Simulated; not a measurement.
Input for the program (plane-wave DFT, PAW):

```yaml
crystal:
  lattice:
    - [2.854594481, 0.0, 0.0]
    - [-1.4272972405, 2.4721513381, 0.0]
    - [14.2464238903, 8.225176668, 19.4047767231]
  atoms:
    - { symbol: W, position: [0.4952071752, 0.2476035876, 0.0257668515] }
    - { symbol: W, position: [0.3626097182, 0.1813048591, 0.1458798869] }
    - { symbol: W, position: [0.2300122612, 0.1150061306, 0.2659929223] }
    - { symbol: W, position: [0.0974148042, 0.0487074021, 0.3861059577] }
    - { symbol: Ta, position: [0.0974148042, 0.0487074021, 0.5111059577] }
    - { symbol: Ta, position: [0.2300122612, 0.1150061306, 0.6409929223] }
    - { symbol: Ta, position: [0.3626097182, 0.1813048591, 0.7708798869] }
    - { symbol: Ta, position: [0.4952071752, 0.2476035876, 0.9007668515] }
basis:
  ecutwfc: 420
kpoints:
  mp_grid: { grid: [12, 12, 2] }
hamiltonian:
  xc: pbe
scf:
  occupations: { method: gaussian, width: 0.1 }
output:
  forces: true
  stress: true
  eigenvalues: true
  populations: true
relax:
  adjacent_minimum: "off"
  f_tol: 0.02
  max_steps: 70
  cell: { fix: [a, b, gamma], stress_tol: 0.15 }
```

Command:
```bash
dft run input.yaml --threads 1 --pin off --max-ram 2560MiB --backend cpu --events-out ev --progress --plain --runs-dir out
```

The calculation used DFT PBE, scalar-relativistic, plane waves, PAW.

Part of what the program printed, abridged:

```
Pseudopotentials: kind: paw
Pseudopotential: W, paw, valence charge 14, recommended cutoff 420 eV (normal)
Pseudopotential: Ta, paw, valence charge 13, recommended cutoff 420 eV (normal)
Functional definition: PBE
Crystal: 8 atoms, lattice volume = 136.939 Å³
Basis set: ecut = 420 eV, 2699 PW (Γ), exchange–correlation on 40×40×360 points (8 copies of the dense FFT grid, shifted against one another)
Bands: 65, of which v1, the nominal top of the filled ones, is band 54 counted from 1 (53 counted from 0)
Symmetry: 4 space group operations
Space group: C2/m (ITA 12), of the structure as read, at distance tolerance 5.2e-5 Å
k-points: 86 of 288
Initial density: superposition of atomic densities (neutral atoms: chi_scale 0, normalization atom), corrected by the library's trained network
Initial wavefunctions: pseudopotential atomic-orbital guess
Functional: x = pbe(κ = 0.804, μ = 0.21951497), c = pbe(β = 0.06672455)
SCF iter   1: F=—  HF=-81266.488338 eV  |F-HF|=—  |Δ(HF+E_count)|=         —  Δρ=2.94e-2  dr2=7.84e1  ethr=1.77e-3  ⟨swp⟩=5.1  Hψ=21284  notcnv=0
SCF iter   2: F=—  HF=-81265.973745 eV  |F-HF|=—  |Δ(HF+E_count)|=   5.15e-1  Δρ=1.51e-2  dr2=2.20e1  ethr=1.77e-3  ⟨swp⟩=1.0  Hψ=6450  notcnv=0  defer=10
SCF iter   3: F=—  HF=-81265.768862 eV  |F-HF|=—  |Δ(HF+E_count)|=   2.05e-1  Δρ=2.09e-3  dr2=5.16e-2  ethr=1.77e-3  ⟨swp⟩=2.1  Hψ=5897  notcnv=0  defer=13
SCF iter   4: F=—  HF=-81265.767405 eV  |F-HF|=—  |Δ(HF+E_count)|=   1.46e-3  Δρ=4.64e-4  dr2=7.31e-4  ethr=4.78e-5  ⟨swp⟩=1.2  Hψ=6411  notcnv=0  defer=222
SCF iter   5: F=—  HF=-81265.767414 eV  |F-HF|=—  |Δ(HF+E_count)|=   9.65e-6  Δρ=1.28e-4  dr2=8.22e-5  ethr=6.77e-7  ⟨swp⟩=2.0  Hψ=6506  notcnv=0  defer=222
SCF iter   6: F=—  HF=-81265.767566 eV  |F-HF|=—  |Δ(HF+E_count)|=   1.52e-4  Δρ=3.06e-5  dr2=3.95e-6  ethr=7.61e-8  ⟨swp⟩=1.1  Hψ=5309  notcnv=0  defer=224
SCF iter   7: F=—  HF=-81265.767566 eV  |F-HF|=—  |Δ(HF+E_count)|=   3.56e-7  Δρ=5.81e-6  dr2=1.03e-7  ethr=3.66e-9  ⟨swp⟩=1.9  Hψ=6442  notcnv=0  defer=224
SCF iter   8: F=-81265.767566 eV  HF=-81265.767566 eV  |F-HF|=5.47e-9  |Δ(HF+E_count)|=   1.03e-8  Δρ=1.24e-6  dr2=6.53e-9  ethr=9.26e-11  ⟨swp⟩=12.6  Hψ=21401  notcnv=0
SCF 1 converged in 8 iterations: F = -81265.767566 eV  dr2 = 6.53e-9
relax step   1: F+E_penalty+E_count = -81265.76756568 eV  Δ(F+E_penalty+E_count) = +0.000e0 eV  max|allowed force component| = 2.927e-1 eV/Å  Δτ_max = 0.0000 Å  P = +4.793 GPa  Ω = 136.939 Å³  fix = [a, b, gamma]  reactions: a +2.381, b +10.766 GPa; gamma +4.841 GPa/rad (8 SCF iters, dr2 threshold 1.00e-7 eV, accepted)
Crystal: 8 atoms, lattice volume = 138.104 Å³
Basis set: ecut = 420 eV, 2703 PW (Γ), exchange–correlation on 40×40×360 points (8 copies of the dense FFT grid, shifted against one another)
Initial density: handed on by an earlier stage of this run
Initial wavefunctions: those handed on with the density
SCF iter   1: F=—  HF=-81265.943663 eV  |F-HF|=—  |Δ(HF+E_count)|=         —  Δρ=1.72e-2  dr2=2.96e0  ethr=2.74e-3  ⟨swp⟩=1.0  Hψ=31901  notcnv=0
SCF iter   2: F=—  HF=-81265.876116 eV  |F-HF|=—  |Δ(HF+E_count)|=   6.75e-2  Δρ=9.96e-3  dr2=8.70e-1  ethr=2.74e-3  ⟨swp⟩=1.0  Hψ=5590  notcnv=0
SCF iter   3: F=—  HF=-81265.843370 eV  |F-HF|=—  |Δ(HF+E_count)|=   3.27e-2  Δρ=1.17e-3  dr2=4.42e-3  ethr=8.05e-4  ⟨swp⟩=2.0  Hψ=6025  notcnv=0  defer=7
SCF iter   4: F=—  HF=-81265.843239 eV  |F-HF|=—  |Δ(HF+E_count)|=   1.31e-4  Δρ=2.57e-4  dr2=2.28e-4  ethr=4.09e-6  ⟨swp⟩=2.1  Hψ=7480  notcnv=0  defer=9
SCF iter   5: F=—  HF=-81265.843397 eV  |F-HF|=—  |Δ(HF+E_count)|=   1.58e-4  Δρ=4.47e-5  dr2=5.00e-6  ethr=2.11e-7  ⟨swp⟩=1.3  Hψ=5625  notcnv=0  defer=8
SCF iter   6: F=-81265.843397 eV  HF=-81265.843397 eV  |F-HF|=1.06e-7  |Δ(HF+E_count)|=   7.82e-7  Δρ=1.13e-5  dr2=2.24e-7  ethr=7.41e-10  ⟨swp⟩=11.2  Hψ=25309  notcnv=0
the search or the solves at the SCF's close seem to have found levels that the self-consistency loop had missed (the run counts 1). By its estimate they hold under 1e-12 electrons; where the run keeps them, the occupations were computed again with them
SCF 2 converged in 6 iterations: F = -81265.843397 eV  dr2 = 2.24e-7
relax step   2: F+E_penalty+E_count = -81265.84339655 eV  Δ(F+E_penalty+E_count) = -7.583e-2 eV  max|allowed force component| = 7.883e-1 eV/Å  Δτ_max = 0.1949 Å  P = +2.631 GPa  Ω = 138.104 Å³  energy of the carried Pulay correction = -4.515e-4 eV  fix = [a, b, gamma]  reactions: a -1.131, b +10.999 GPa; gamma +7.003 GPa/rad (6 SCF iters, dr2 threshold 8.00e-7 eV, accepted)
Crystal: 8 atoms, lattice volume = 137.849 Å³
Basis set: ecut = 420 eV, 2705 PW (Γ), exchange–correlation on 40×40×360 points (8 copies of the dense FFT grid, shifted against one another)
SCF iter   1: F=—  HF=-81266.078468 eV  |F-HF|=—  |Δ(HF+E_count)|=         —  Δρ=1.23e-2  dr2=7.04e0  ethr=3.10e-3  ⟨swp⟩=9.4  Hψ=17582  notcnv=0
SCF iter   2: F=—  HF=-81266.020751 eV  |F-HF|=—  |Δ(HF+E_count)|=   5.77e-2  Δρ=6.93e-3  dr2=2.01e0  ethr=3.10e-3  ⟨swp⟩=1.0  Hψ=6450  notcnv=0  defer=1
SCF iter   3: F=—  HF=-81265.990735 eV  |F-HF|=—  |Δ(HF+E_count)|=   3.00e-2  Δρ=9.74e-4  dr2=1.36e-2  ethr=1.86e-3  ⟨swp⟩=1.0  Hψ=5267  notcnv=0  defer=2
SCF iter   4: F=—  HF=-81265.990499 eV  |F-HF|=—  |Δ(HF+E_count)|=   2.36e-4  Δρ=2.25e-4  dr2=5.99e-4  ethr=1.26e-5  ⟨swp⟩=1.3  Hψ=5298  notcnv=0  defer=8
SCF iter   5: F=—  HF=-81265.990691 eV  |F-HF|=—  |Δ(HF+E_count)|=   1.92e-4  Δρ=6.37e-5  dr2=5.31e-5  ethr=5.54e-7  ⟨swp⟩=1.7  Hψ=5733  notcnv=0  defer=182
SCF iter   6: F=-81265.990692 eV  HF=-81265.990692 eV  |F-HF|=1.06e-7  |Δ(HF+E_count)|=   1.06e-6  Δρ=1.01e-5  dr2=1.90e-7  ethr=7.41e-10  ⟨swp⟩=12.3  Hψ=27374  notcnv=0
SCF 3 converged in 6 iterations: F = -81265.990692 eV  dr2 = 1.90e-7
relax step   3: F+E_penalty+E_count = -81265.99069219 eV  Δ(F+E_penalty+E_count) = -1.473e-1 eV  max|allowed force component| = 2.672e-1 eV/Å  Δτ_max = 0.0791 Å  P = +2.932 GPa  Ω = 137.849 Å³  energy of the carried Pulay correction = -3.528e-4 eV  fix = [a, b, gamma]  reactions: a -1.321, b +12.371 GPa; gamma +7.905 GPa/rad (6 SCF iters, dr2 threshold 8.00e-7 eV, accepted)
Crystal: 8 atoms, lattice volume = 136.954 Å³
Basis set: ecut = 420 eV, 2697 PW (Γ), exchange–correlation on 40×40×360 points (8 copies of the dense FFT grid, shifted against one another)
SCF iter   1: F=—  HF=-81266.293189 eV  |F-HF|=—  |Δ(HF+E_count)|=         —  Δρ=1.80e-2  dr2=5.04e-1  ethr=4.59e-4  ⟨swp⟩=1.1  Hψ=31104  notcnv=0
SCF iter   2: F=—  HF=-81266.254437 eV  |F-HF|=—  |Δ(HF+E_count)|=   3.88e-2  Δρ=1.07e-2  dr2=1.82e-1  ethr=4.59e-4  ⟨swp⟩=1.0  Hψ=5591  notcnv=0
SCF iter   3: F=—  HF=-81266.233127 eV  |F-HF|=—  |Δ(HF+E_count)|=   2.13e-2  Δρ=1.01e-3  dr2=1.15e-3  ethr=1.68e-4  ⟨swp⟩=2.5  Hψ=8843  notcnv=0  defer=1
SCF iter   4: F=—  HF=-81266.233070 eV  |F-HF|=—  |Δ(HF+E_count)|=   5.66e-5  Δρ=1.24e-4  dr2=3.93e-5  ethr=1.06e-6  ⟨swp⟩=2.2  Hψ=9049  notcnv=0  defer=2
SCF iter   5: F=—  HF=-81266.233232 eV  |F-HF|=—  |Δ(HF+E_count)|=   1.61e-4  Δρ=3.40e-5  dr2=1.92e-6  ethr=3.64e-8  ⟨swp⟩=1.6  Hψ=6282  notcnv=0  defer=1
   ...
relax step   6: F+E_penalty+E_count = -81266.56787142 eV  Δ(F+E_penalty+E_count) = -1.264e-1 eV  max|allowed force component| = 2.674e-1 eV/Å  Δτ_max = 0.2000 Å  P = +7.851 GPa  Ω = 135.272 Å³  energy of the carried Pulay correction = +6.529e-4 eV  fix = [a, b, gamma]  reactions: a -0.671, b +25.049 GPa; gamma +14.849 GPa/rad (6 SCF iters, dr2 threshold 8.00e-7 eV, accepted)
Crystal: 8 atoms, lattice volume = 134.644 Å³
Basis set: ecut = 420 eV, 2619 PW (Γ), exchange–correlation on 40×40×360 points (8 copies of the dense FFT grid, shifted against one another)
SCF iter   1: F=—  HF=-81266.717683 eV  |F-HF|=—  |Δ(HF+E_count)|=         —  Δρ=1.37e-2  dr2=1.03e1  ethr=3.10e-3  ⟨swp⟩=9.2  Hψ=18515  notcnv=0  defer=4
SCF iter   2: F=—  HF=-81266.603596 eV  |F-HF|=—  |Δ(HF+E_count)|=   1.14e-1  Δρ=5.98e-3  dr2=1.05e0  ethr=3.10e-3  ⟨swp⟩=1.0  Hψ=6450  notcnv=0  defer=5
SCF iter   3: F=—  HF=-81266.586473 eV  |F-HF|=—  |Δ(HF+E_count)|=   1.71e-2  Δρ=2.45e-3  dr2=3.22e-2  ethr=9.77e-4  ⟨swp⟩=1.2  Hψ=5260  notcnv=0  defer=56
SCF iter   4: F=—  HF=-81266.583924 eV  |F-HF|=—  |Δ(HF+E_count)|=   2.55e-3  Δρ=4.34e-4  dr2=1.24e-3  ethr=2.99e-5  ⟨swp⟩=1.2  Hψ=5262  notcnv=0  defer=56
SCF iter   5: F=—  HF=-81266.583887 eV  |F-HF|=—  |Δ(HF+E_count)|=   3.68e-5  Δρ=8.54e-5  dr2=3.38e-5  ethr=1.15e-6  ⟨swp⟩=2.0  Hψ=5963  notcnv=0  defer=56
SCF iter   6: F=—  HF=-81266.584049 eV  |F-HF|=—  |Δ(HF+E_count)|=   1.62e-4  Δρ=2.05e-5  dr2=3.79e-6  ethr=3.13e-8  ⟨swp⟩=1.9  Hψ=6804  notcnv=0  defer=131
SCF iter   7: F=-81266.584048 eV  HF=-81266.584048 eV  |F-HF|=1.27e-7  |Δ(HF+E_count)|=   1.01e-7  Δρ=3.68e-6  dr2=1.37e-7  ethr=7.41e-10  ⟨swp⟩=12.3  Hψ=23675  notcnv=0
the search or the solves at the SCF's close seem to have found levels that the self-consistency loop had missed (the run counts 1). By its estimate they hold under 1e-12 electrons; where the run keeps them, the occupations were computed again with them
SCF 7 converged in 7 iterations: F = -81266.584048 eV  dr2 = 1.37e-7
relax step   7: F+E_penalty+E_count = -81266.58404835 eV  Δ(F+E_penalty+E_count) = -1.618e-2 eV  max|allowed force component| = 1.111e-1 eV/Å  Δτ_max = 0.0862 Å  P = +9.226 GPa  Ω = 134.644 Å³  energy of the carried Pulay correction = +9.008e-4 eV  fix = [a, b, gamma]  reactions: a +0.027, b +26.237 GPa; gamma +15.132 GPa/rad (7 SCF iters, dr2 threshold 8.00e-7 eV, accepted)
Crystal: 8 atoms, lattice volume = 134.995 Å³
Basis set: ecut = 420 eV, 2651 PW (Γ), exchange–correlation on 40×40×360 points (8 copies of the dense FFT grid, shifted against one another)
SCF iter   1: F=—  HF=-81266.603060 eV  |F-HF|=—  |Δ(HF+E_count)|=         —  Δρ=3.89e-3  dr2=1.10e0  ethr=1.01e-3  ⟨swp⟩=1.1  Hψ=20104  notcnv=0
SCF iter   2: F=—  HF=-81266.593297 eV  |F-HF|=—  |Δ(HF+E_count)|=   9.76e-3  Δρ=2.27e-3  dr2=4.09e-1  ethr=1.01e-3  ⟨swp⟩=1.0  Hψ=5590  notcnv=0
SCF iter   3: F=—  HF=-81266.587233 eV  |F-HF|=—  |Δ(HF+E_count)|=   6.06e-3  Δρ=3.29e-4  dr2=2.69e-3  ethr=3.79e-4  ⟨swp⟩=1.0  Hψ=5590  notcnv=0
SCF iter   4: F=—  HF=-81266.587183 eV  |F-HF|=—  |Δ(HF+E_count)|=   4.94e-5  Δρ=8.39e-5  dr2=3.74e-5  ethr=2.49e-6  ⟨swp⟩=1.1  Hψ=5618  notcnv=0
SCF iter   5: F=—  HF=-81266.587349 eV  |F-HF|=—  |Δ(HF+E_count)|=   1.65e-4  Δρ=1.75e-5  dr2=4.21e-7  ethr=7.41e-10  ⟨swp⟩=8.4  Hψ=27741  notcnv=0
SCF iter   6: F=-81266.587349 eV  HF=-81266.587349 eV  |F-HF|=1.25e-8  |Δ(HF+E_count)|=   8.52e-8  Δρ=3.11e-6  dr2=1.98e-8  ethr=3.90e-10  ⟨swp⟩=2.2  Hψ=19808  notcnv=0
SCF 8 converged in 6 iterations: F = -81266.587349 eV  dr2 = 1.98e-8
relax step   8: F+E_penalty+E_count = -81266.58734859 eV  Δ(F+E_penalty+E_count) = -3.300e-3 eV  max|allowed force component| = 2.354e-2 eV/Å  Δτ_max = 0.0133 Å  P = +8.412 GPa  Ω = 134.995 Å³  energy of the carried Pulay correction = +7.621e-4 eV  fix = [a, b, gamma]  reactions: a -0.430, b +25.540 GPa; gamma +14.994 GPa/rad (6 SCF iters, dr2 threshold 8.00e-7 eV, accepted)
Crystal: 8 atoms, lattice volume = 135.044 Å³
SCF iter   1: F=—  HF=-81266.587318 eV  |F-HF|=—  |Δ(HF+E_count)|=         —  Δρ=3.20e-4  dr2=6.53e-3  ethr=6.04e-6  ⟨swp⟩=1.0  Hψ=19579  notcnv=0
SCF iter   2: F=—  HF=-81266.587260 eV  |F-HF|=—  |Δ(HF+E_count)|=   5.86e-5  Δρ=1.87e-4  dr2=2.48e-3  ethr=6.04e-6  ⟨swp⟩=1.0  Hψ=5590  notcnv=0
SCF iter   3: F=—  HF=-81266.587220 eV  |F-HF|=—  |Δ(HF+E_count)|=   3.95e-5  Δρ=2.79e-5  dr2=6.64e-6  ethr=2.30e-6  ⟨swp⟩=1.0  Hψ=5590  notcnv=0
SCF iter   4: F=—  HF=-81266.587373 eV  |F-HF|=—  |Δ(HF+E_count)|=   1.53e-4  Δρ=5.92e-6  dr2=1.07e-7  ethr=6.15e-9  ⟨swp⟩=2.0  Hψ=6225  notcnv=0
SCF iter   5: F=-81266.587373 eV  HF=-81266.587373 eV  |F-HF|=2.74e-9  |Δ(HF+E_count)|=  4.80e-10  Δρ=1.40e-6  dr2=4.25e-9  ethr=9.91e-11  ⟨swp⟩=2.0  Hψ=7431  notcnv=0
SCF iter   6: F=-81266.587373 eV  HF=-81266.587373 eV  |F-HF|=2.91e-11  |Δ(HF+E_count)|=  4.95e-10  Δρ=2.56e-7  dr2=8.95e-11  ethr=3.94e-12  ⟨swp⟩=3.2  Hψ=17375  notcnv=0
SCF 9 converged in 6 iterations: F = -81266.587373 eV  dr2 = 8.95e-11
relax step   9: F+E_penalty+E_count = -81266.58737325 eV  Δ(F+E_penalty+E_count) = -2.466e-5 eV  max|allowed force component| = 4.811e-3 eV/Å  Δτ_max = 0.0010 Å  P = +8.317 GPa  Ω = 135.044 Å³  energy of the carried Pulay correction = +7.429e-4 eV  fix = [a, b, gamma]  reactions: a -0.488, b +25.460 GPa; gamma +14.981 GPa/rad (6 SCF iters, dr2 threshold 3.46e-8 eV, accepted)
Basis set: ecut = 420 eV, 2651 PW (Γ), exchange–correlation on 40×40×384 points (8 copies of the dense FFT grid, shifted against one another)
Initial wavefunctions: pseudopotential atomic-orbital guess (no wavefunctions were taken with the density)
SCF iter   1: F=—  HF=-81266.589117 eV  |F-HF|=—  |Δ(HF+E_count)|=         —  Δρ=3.68e-4  dr2=9.10e-6  ethr=1.26e-7  ⟨swp⟩=3.4  Hψ=34311  notcnv=0
SCF iter   2: F=—  HF=-81266.589474 eV  |F-HF|=—  |Δ(HF+E_count)|=   3.57e-4  Δρ=1.90e-4  dr2=2.47e-6  ethr=8.43e-9  ⟨swp⟩=1.2  Hψ=5645  notcnv=0
SCF iter   3: F=—  HF=-81266.589528 eV  |F-HF|=—  |Δ(HF+E_count)|=   5.43e-5  Δρ=4.62e-6  dr2=8.09e-9  ethr=2.28e-9  ⟨swp⟩=2.7  Hψ=9943  notcnv=0
SCF iter   4: F=-81266.589528 eV  HF=-81266.589528 eV  |F-HF|=1.16e-10  |Δ(HF+E_count)|=   5.03e-9  Δρ=4.73e-7  dr2=1.34e-10  ethr=7.49e-12  ⟨swp⟩=2.0  Hψ=9864  notcnv=0
SCF iter   5: F=-81266.589528 eV  HF=-81266.589528 eV  |F-HF|=1.46e-11  |Δ(HF+E_count)|=  1.60e-10  Δρ=8.77e-8  dr2=1.37e-11  ethr=1.00e-12  ⟨swp⟩=1.0  Hψ=5590  notcnv=0
SCF iter   6: F=-81266.589528 eV  HF=-81266.589528 eV  |F-HF|=2.91e-11  |Δ(HF+E_count)|=  1.46e-11  Δρ=1.70e-8  dr2=1.33e-12  ethr=1.00e-12  ⟨swp⟩=1.0  Hψ=5590  notcnv=0
SCF iter   7: F=-81266.589528 eV  HF=-81266.589528 eV  |F-HF|=1.46e-11  |Δ(HF+E_count)|=  1.46e-11  Δρ=2.92e-9  dr2=7.05e-14  ethr=1.00e-12  ⟨swp⟩=1.0  Hψ=5590  notcnv=0
SCF iter   8: F=-81266.589528 eV  HF=-81266.589528 eV  |F-HF|=1.46e-11  |Δ(HF+E_count)|=  1.46e-11  Δρ=6.61e-10  dr2=4.50e-16  ethr=1.00e-12  ⟨swp⟩=1.4  Hψ=11938  notcnv=0
SCF 10 converged in 8 iterations: F = -81266.589528 eV  dr2 = 4.50e-16
SCF converged after 8 iterations
Free energy (F): -81266.589528 eV
Harris-Foulkes:  -81266.589528 eV  (|F-HF|=1.46e-11)
Internal energy: -81266.560839 eV  (E = F + TS)
E sigma→0 (E₀):  -81266.575183 eV
Entropy (-TS):   -0.028690 eV (-3.586 meV/atom)
Fermi energy:    20.618367 eV
--- Per-component energies (eV) ---
  E_band       = -748.129753
  E_kinetic    = 3269.677336
  E_local      = -5461.746137  (includes V_loc(G=0)·N_el)
  E_nonlocal   = 64.144186
  E_hartree    = 2053.247430
  E_xc         = -1943.247675
  E_vxc        = -1773.593572  (∫ρ·V_xc dr)
  E_paw        = -67837.674944  (= ΣΔE_a)
  E_vpaw       = -953.106745  (= ΣTr[D̂ρ^β])
  E_aug_tail   = 0.000318  (compensation charges beyond the density's cutoff)
  E_ewald      = -11410.961354
  E_smearing   = -0.028690  (= −TS)
--- Forces (eV/Å), atoms counted from 1 ---
  atom   1  W      0.00030428     0.00017568    -0.00492467
  atom   2  W     -0.00026991    -0.00015584     0.00369485
  atom   3  W      0.00026991     0.00015584    -0.00369485
  atom   4  W     -0.00030428    -0.00017568     0.00492467
  atom   5  Ta     0.00010271     0.00005930    -0.00329395
  atom   6  Ta     0.00004484     0.00002589    -0.00093705
  atom   7  Ta    -0.00004484    -0.00002589     0.00093705
  atom   8  Ta    -0.00010271    -0.00005930     0.00329395
--- Stress (GPa, compression-positive) ---
        2.858292     -16.723458      -0.468842
      -16.723458      22.168878      -0.270686
       -0.468842      -0.270686      -0.063620
  P = ⅓ Tr σ = 8.3212 GPa (83.212 kbar)
--- Band table (eV; the first three rows and the last of 86) ---
  k-point 0: bands = ["-53.2792", "-53.2077", "-53.1058", "-53.0989", "-46.6874", "-46.6757", "-46.6371", "-46.6029", "-18.1440", "-17.7346", "-17.2772", "-17.1390", "-17.1309", "-17.0746", "-16.9932", "-16.9565", "-16.9541", "-16.9294", "-16.8509", "-16.7926", "-13.7446", "-13.4810", "-13.1072", "-12.8079", "-12.6936", "-12.6530", "-12.6471", "-12.6428", "-12.6041", "-12.5756", "-12.5742", "-12.5060", "11.5857", "12.4240", "12.6994", "13.9411", "14.0108", "14.7150", "15.1066", "15.5417", "18.3651", "18.8558", "19.1720", "19.3845", "19.4570", "19.4761", "19.7904", "19.8339", "19.9451", "20.4031", "20.4889", "20.5364", "20.5859", "20.9146", "20.9980", "21.0713", "21.1608", "21.2093", "21.5415 ...
  k-point 1: bands = ["-53.2792", "-53.2077", "-53.1058", "-53.0989", "-46.6874", "-46.6757", "-46.6371", "-46.6029", "-18.1440", "-17.7346", "-17.2772", "-17.1390", "-17.1309", "-17.0746", "-16.9932", "-16.9565", "-16.9541", "-16.9294", "-16.8509", "-16.7926", "-13.7446", "-13.4811", "-13.1071", "-12.8079", "-12.6936", "-12.6530", "-12.6471", "-12.6428", "-12.6041", "-12.5756", "-12.5742", "-12.5060", "11.6055", "12.2452", "13.1937", "13.2695", "14.5239", "14.5799", "15.0630", "15.5449", "18.3653", "18.8571", "19.1724", "19.3931", "19.4761", "19.4833", "19.5237", "19.9446", "20.2404", "20.4047", "20.4734", "20.4928", "20.5041", "20.8255", "20.9736", "21.1196", "21.1406", "21.2494", "21.5190 ...
  k-point 2: bands = ["-53.2727", "-53.2033", "-53.1016", "-53.0952", "-46.6792", "-46.6682", "-46.6305", "-46.5972", "-18.1198", "-17.7332", "-17.3107", "-17.1772", "-17.1550", "-17.0989", "-17.0136", "-16.9966", "-16.9769", "-16.9676", "-16.8528", "-16.8429", "-13.7197", "-13.4694", "-13.1128", "-12.8262", "-12.7586", "-12.7238", "-12.6856", "-12.6808", "-12.6356", "-12.6246", "-12.6024", "-12.5659", "11.8703", "12.5463", "13.2571", "13.7383", "14.6741", "14.9406", "15.3666", "15.8540", "18.4005", "18.7133", "18.9210", "19.1705", "19.3274", "19.3815", "19.5184", "19.7342", "19.9934", "20.1209", "20.3693", "20.3991", "20.5515", "20.7265", "20.8234", "20.9741", "20.9931", "21.1595", "21.2880 ...
  k-point 85: bands = ["-53.2038", "-53.1380", "-53.0368", "-53.0314", "-46.5787", "-46.5693", "-46.5338", "-46.5028", "-18.0758", "-17.9405", "-17.9384", "-17.7967", "-17.7606", "-17.5718", "-17.3564", "-17.2034", "-17.1686", "-17.0541", "-16.9894", "-16.8741", "-13.8855", "-13.8426", "-13.7551", "-13.6761", "-13.4871", "-13.2700", "-12.9771", "-12.9561", "-12.9314", "-12.8456", "-12.7715", "-12.7040", "14.7691", "15.1939", "15.4334", "15.4838", "15.8441", "15.9036", "16.2624", "16.4968", "16.7070", "16.7120", "16.7976", "16.8265", "18.3213", "18.3302", "19.1555", "19.9824", "20.2354", "20.4951", "20.5322", "20.6984", "21.3711", "21.5927", "21.5955", "21.7198", "22.1433", "22.3052", "23.747 ...
--- Relaxed structure (9 steps of the walk, 9 accepted, 1 SCFs on fresh bases) ---
  F+E_penalty+E_count = -81266.58952815 eV   max|allowed force component| = 4.925e-3 eV/Å   (the final SCF, on the basis selected at the relaxed cell)
  cell:  # Å, volume = 135.0439 Å³
    - [2.84677449, -0.00451487, 0.21110242]
    - [-1.42729724, 2.47215133, 0.0]
    - [15.62940598, 9.02364175, 20.75309362]
  atoms:
    - { symbol: W, position: [0.22748125, 0.11374062, 0.02697845] }
    - { symbol: W, position: [0.27226210, 0.13613105, 0.14640959] }
    - { symbol: W, position: [0.32035987, 0.16017993, 0.26546321] }
    - { symbol: W, position: [0.36514072, 0.18257036, 0.38489435] }
    - { symbol: Ta, position: [0.36946618, 0.18473309, 0.50935772] }
    - { symbol: Ta, position: [0.32408355, 0.16204177, 0.64001447] }
    - { symbol: Ta, position: [0.26853842, 0.13426921, 0.77185832] }
    - { symbol: Ta, position: [0.22315579, 0.11157789, 0.90251508] }
--- Löwdin populations: 8 sites ---
  site symbol q [e]
     0      W     13.8522
     1      W     13.8604
     2      W     13.8604
     3      W     13.8522
     4     Ta     12.9217
     5     Ta     12.9210
     6     Ta     12.9210
     7     Ta     12.9217
  spilling = 0.008237 (of n_electrons = 108.000000)
```

The relaxation met its thresholds.

Time: 7.1 min on 1 thread of Arm Neoverse V2, with other jobs on the host, peak memory 0.79 GiB.

Spin–orbit coupling is left out, which can shift energies with elements as heavy as these.